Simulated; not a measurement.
This script for cell relaxations under several functionals of Ag₃Au, space group Pm-3m with the program, Python API holds a mistake.

`ag3au_lattice.py`
```python
"""How the lattice of Ag3Au depends on the functional."""

import dft as az
import numpy as np

config = {
    "kmesh": (4.5, 4, 4),
    "occupations": "cold",
}

def edges_and_angles(cell):
    cell = np.asarray(cell)
    a, b, c = np.linalg.norm(cell, axis=1)
    cosines = cell[1] @ cell[2] / (b * c), cell[0] @ cell[2] / (a * c), cell[0] @ cell[1] / (a * b)
    return (a, b, c, *np.degrees(np.arccos(cosines)))


def main() -> None:
    lattice = az.Lattice.of(
        (4.111093, 0.0, 0.0),
        (0.0, 4.111093, 0.0),
        (0.0, 0.0, 4.111093),
    )
    sites = [
        ("Ag", (0.5, 0.0, 0.5)),
        ("Ag", (0.0, 0.5, 0.5)),
        ("Ag", (0.5, 0.5, 0.0)),
        ("Au", (0.0, 0.0, 0.0)),
    ]
    crystal = az.Crystal(lattice=lattice)
    for symbol, position in sites:
        crystal = crystal.atom(symbol, position)

    model = crystal.calculation()
    model = model.basis(41 * az.Ry)
    model = model.kpoints(*config["kmesh"])
    model = model.occupations(config["occupations"])
    model = model.relax(cell=True, max_steps=30)

    levels = [("pbesol", "none"), ("lda", "none"), ("blyp", "d3bj")]
    print("level            a       b       c    alpha   beta  gamma  V/atom  steps")
    for name, dispersion in levels:
        seen = []
        run = model.functional(name, dispersion=dispersion).session().plan()
        outcome = run.execute(on_event=lambda e: seen.append(e) if e["event"] == "relax_step" else None)
        cell = outcome.lattice.cell_ang
        label = name if dispersion == "none" else f"{name}+{dispersion}"
        print("{:13s} {:7.4f} {:7.4f} {:7.4f} {:6.2f} {:6.2f} {:6.2f}".format(label, *edges_and_angles(cell)), f"{abs(np.linalg.det(cell)) / len(outcome.lattice.sites):7.3f} {len(seen):5d}")


if __name__ == "__main__":
    main()
```

```console
$ python ag3au_lattice.py
Traceback (most recent call last):
  File "ag3au_lattice.py", line 52, in <module>
    main()
    ~~~~^^
  File "ag3au_lattice.py", line 36, in main
    model = model.kpoints(*config["kmesh"])
  ...
dft.errors.InputError: .kpoints: mesh[0] is a whole number (an int, never a float), got 4.5
```
(Library frames cut from the traceback.)

Why does it end like this?

The fault: a mesh division isn't a whole number. The correction:

```diff
--- before
+++ after
@@ -6,3 +6,3 @@
 config = {
-    "kmesh": (4.5, 4, 4),
+    "kmesh": (5, 5, 5),
     "occupations": "cold",
@@ -35,3 +35,3 @@
     model = model.basis(41 * az.Ry)
-    model = model.kpoints(*config["kmesh"])
+    model = model.kpoints(mesh=config["kmesh"])
     model = model.occupations(config["occupations"])
```

After the fix:

`python ag3au_lattice.py` gives:
```text
level            a       b       c    alpha   beta  gamma  V/atom  steps
pbesol         4.0682  4.0682  4.0682  90.00  90.00  90.00  16.833     5
lda            4.0205  4.0205  4.0205  90.00  90.00  90.00  16.247     5
blyp+d3bj      4.0979  4.0979  4.0979  90.00  90.00  90.00  17.203     4
```

Notes:
- Forces vanish by symmetry, so the ions can't move, and the end may be a saddle.
- BLYP and dispersion corrections can be off by several per cent in the lattices of metals, and by several GPa in the pressure at a fixed cell.
- The mesh is modest for a metal, so energies can be off by several to tens of meV an atom and pressures by half a GPa or more; differences at equal mesh fare better.
- Spin-orbit coupling, which matters for elements this heavy, is left out.
- This cell is a computed structure, which may not be the phase found in nature.
- Run time: 25 s on 1 thread of Arm Neoverse V2, with other jobs on the host, peak memory 0.46 GiB.
